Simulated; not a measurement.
## NMR crystallography of ZrO2 with La replacing Zr: given against relaxed positions

Start: a supercell of ZrO2 (baddeleyite type, P2_1/c) built from an entry of the Crystallography Open Database (COD; perhaps a calculated or model structure), with all atoms left at the host's positions.

```
CELL_PARAMETERS angstrom
-5.99646 5.20230 5.25516
4.30094 -5.20230 5.25516
5.99646 5.20230 -5.25516
ATOMIC_POSITIONS crystal
La 0.12435 0.24260 0.15795
Zr 0.62435 0.74260 0.15795
Zr 0.62435 0.24260 0.65795
Zr 0.12435 0.74260 0.65795
Zr 0.41535 0.50740 0.63175
Zr 0.91535 0.00740 0.63175
Zr 0.91535 0.50740 0.13175
Zr 0.41535 0.00740 0.13175
Zr 0.87565 0.75740 0.84205
Zr 0.37565 0.25740 0.84205
Zr 0.37565 0.75740 0.34205
Zr 0.87565 0.25740 0.34205
Zr 0.58465 0.49260 0.36825
Zr 0.08465 0.99260 0.36825
Zr 0.08465 0.49260 0.86825
Zr 0.58465 0.99260 0.86825
O 0.61755 0.46410 0.60245
O 0.11755 0.96410 0.60245
O 0.11755 0.46410 0.10245
O 0.61755 0.96410 0.10245
O 0.13835 0.28590 0.40345
O 0.63835 0.78590 0.40345
O 0.63835 0.28590 0.90345
O 0.13835 0.78590 0.90345
O 0.38245 0.53590 0.39755
O 0.88245 0.03590 0.39755
O 0.88245 0.53590 0.89755
O 0.38245 0.03590 0.89755
O 0.86165 0.71410 0.59655
O 0.36165 0.21410 0.59655
O 0.36165 0.71410 0.09655
O 0.86165 0.21410 0.09655
O 0.33890 0.20785 0.20045
O 0.83890 0.70785 0.20045
O 0.83890 0.20785 0.70045
O 0.33890 0.70785 0.70045
O 0.49260 0.54215 0.88105
O 0.99260 0.04215 0.88105
O 0.99260 0.54215 0.38105
O 0.49260 0.04215 0.38105
O 0.66110 0.79215 0.79955
O 0.16110 0.29215 0.79955
O 0.16110 0.79215 0.29955
O 0.66110 0.29215 0.29955
O 0.50740 0.45785 0.11895
O 0.00740 0.95785 0.11895
O 0.00740 0.45785 0.61895
O 0.50740 0.95785 0.61895
```

Sites (sets of like atoms) are named by element and the number of their first atom in this list.

Computed with an electronic-structure code: DFT, PBE, plane waves and PAW, scalar-relativistic, 420 eV cutoff, Γ-centred 3×3×3 k-points, Fermi–Dirac smearing 0.01 eV, cell charge -1.

The largest force at the start is 5.9 eV/Å. Relaxing the ions at fixed cell moves them by 0.348 Å at most (atom 38, O) and 0.119 Å rms.

```csv
site,atom,moved (Å),first shell before,first shell after,V_zz before (10²¹ V/m²),η before
La,1,0.112,7 O at 2.05–2.27 Å,7 O at 2.24–2.44 Å,12.40,0.05
Zr3,3,0.023,7 O at 2.05–2.27 Å,7 O at 2.06–2.23 Å,5.19,0.19
Zr5,5,0.012,7 O at 2.05–2.27 Å,7 O at 2.06–2.26 Å,4.50,0.47
Zr6,6,0.060,7 O at 2.05–2.27 Å,7 O at 1.99–2.33 Å,4.91,0.45
Zr8,8,0.042,7 O at 2.05–2.27 Å,7 O at 1.98–2.24 Å,5.44,0.19
Zr9,9,0.065,7 O at 2.05–2.27 Å,7 O at 2.05–2.27 Å,5.35,0.11
Zr11,11,0.038,7 O at 2.05–2.27 Å,7 O at 2.06–2.26 Å,5.52,0.20
Zr12,12,0.007,7 O at 2.05–2.27 Å,7 O at 2.03–2.27 Å,5.23,0.45
Zr13,13,0.032,7 O at 2.05–2.27 Å,7 O at 2.06–2.27 Å,5.43,0.16
Zr14,14,0.038,7 O at 2.05–2.27 Å,7 O at 2.03–2.23 Å,5.42,0.09
O21,21,0.151,"3 Zr at 2.15–2.27 Å, 1 La at 2.17 Å","3 Zr at 2.12–2.21 Å, 1 La at 2.43 Å",-2.98,0.27
O33,33,0.271,"1 La at 2.05 Å, 2 Zr at 2.06–2.16 Å","2 Zr at 1.98–2.11 Å, 1 La at 2.27 Å",1.41,0.60
O38,38,0.348,"2 Zr at 2.05–2.16 Å, 1 La at 2.06 Å","2 Zr at 1.99–2.09 Å, 1 La at 2.24 Å",-2.64,0.59
O43,43,0.093,3 Zr at 2.05–2.16 Å,3 Zr at 2.03–2.21 Å,1.13,0.73
O46,46,0.227,"2 Zr at 2.05–2.06 Å, 1 La at 2.16 Å","2 Zr at 2.03–2.05 Å, 1 La at 2.41 Å",-2.92,0.56
O47,47,0.126,3 Zr at 2.05–2.16 Å,3 Zr at 2.05–2.19 Å,0.97,0.75
```

Question: What are V_zz and η after the relaxation?

Answer: 

```csv
site,atom,V_zz after,η after,change of V_zz
La,1,13.96,0.65,+1.56
Zr3,3,6.04,0.34,+0.85
Zr5,5,3.44,0.59,-1.06
Zr6,6,-8.20,0.41,–
Zr8,8,-7.50,0.81,–
Zr9,9,6.38,0.65,+1.03
Zr11,11,5.88,0.38,+0.36
Zr12,12,-6.74,0.92,–
Zr13,13,6.66,0.72,+1.23
Zr14,14,8.24,0.54,+2.82
O21,21,-1.74,0.21,+1.24
O33,33,-1.08,0.95,–
O38,38,-2.74,0.74,-0.10
O43,43,-1.88,0.97,–
O46,46,1.77,0.83,–
O47,47,1.39,0.97,+0.42
```

The largest change of V_zz along a kept axis is on Zr14, from 5.42 to 8.24. The whole tensor moves most on La, by 6.79 along its most changed direction. In per cent, |V_zz| changes by +13 on La, -24 to +52 on Zr, -42 to +44 on O (all sites that start above 0.5, bar those whose gradient vanishes or changes sign or whose main axis turns by over 40°). Where |V_zz| stays above 0.1 and the axes keep their order, η moves most on La, from 0.05 to 0.65. On Zr11, Zr14, Zr3 V_xx and V_yy change places (or their axes turn by over 50°), so the two values of η hide a larger change. On Zr8, Zr12, Zr6, O46, O33, O43, O17, O35 and 12 more sites (not all in the table) the largest principal value lies along another axis in the second run, so the two V_zz can't be compared directly. The table leaves out 32 of the 48 sites, with |V_zz| up to 6.72; their tensors move by 2.65 at most along any direction. The statements above cover all sites. The host's own positions weren't relaxed first, so part of the change far from the defect can be the host's relaxation.

The defect repeats with the cell of 48 atoms, so it feels its images: sites between two images don't show the values beside a lone defect, and zeros or small values of η there can come from the images' arrangement. O and Zr carry a gradient in the pure host already, so the values there aren't the defect's effect alone. A uniform background compensates the cell's charge. Without spin–orbit coupling (the program notes it for La and Zr) the gradients can shift by some per cent, and by up to a factor of two, as the program warns.
Before: The cell keeps the host's lattice, where the PBE pressure is 10 GPa (in a charged cell this depends on the convention for the mean potential). The neighbours have not yet relaxed around the defect (largest force 5.9 eV/Å), so the values at and beside it are those of a strained start, not of the defect in a real crystal.
After: The cell keeps the host's lattice, where the PBE pressure is 7 GPa (in a charged cell this depends on the convention for the mean potential).

Time and hardware: of two timed runs behind this (inputs of 48 atoms), the shorter needed 42 s of wall time and the longer 2.2 min, on 4 threads of AMD EPYC 9R45 (Zen 5). Launch command: `dft run input.yaml --threads 4 --pin off --max-ram 8192MiB --backend cpu --events-out ev --progress --plain --runs-dir out`. The machines were shared, so the times are rough. The program was a development build.
